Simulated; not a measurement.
Runs of the program on YN. Symmetry: F-43m, No. 216, cubic system. The conventional cell has a = 5.296 Å, b = 5.296 Å, c = 5.296 Å, α = 90.00°, β = 90.00°, γ = 90.00°. Y (site symmetry -43m) is surrounded by 4 N at 2.29 Å. N (site symmetry -43m) has 4 Y at 2.29 Å as nearest neighbours. The cell comes from a database or a generator and needn't be the stable form of this composition.

```csv
task,level,potentials or basis,k mesh,cutoff (eV),basis error allowed,gap on the mesh (eV),pressure (GPa),V0 of scaled cells (Å³/atom),B0 (GPa)
equation of state,r2SCAN,"all-electron LAPW, scalar-relativistic",9 × 9 × 9,-,0.001 eV/atom,-,-,(a),(b)
equation of state,PBEsol,"all-electron LAPW, scalar-relativistic",9 × 9 × 9,-,0.001 eV/atom,-,-,17.84,119
single point,PBE0,all-electron PAW datasets made for the crystal,6 × 6 × 6,310,-,3.70,-2.7,-,-
single point,HSE06,all-electron PAW datasets made for the crystal,6 × 6 × 6,310,-,3.02,-2.8,-,-
```

Alike in all rows: no spin polarisation; cell as given; smearing fermi-dirac 0.05 eV.

Problem. Estimate the missing entries.

Solution. (a) 18.27; (b) 118.

A k mesh can miss the band edges, and the runs leave out spin-orbit coupling on Y.

Runs at the PBE level aren't shown here.

Wall time of the runs with 2 atoms in the input: PBEsol equation of state, 1.8 min; r2SCAN equation of state, 2 min; PBE0 single point, 3.3 min; HSE06 single point, 3.6 min. They ran on one thread of Arm Neoverse V1. This isn't a like-for-like benchmark. The hosts were shared, and the program was a development build.
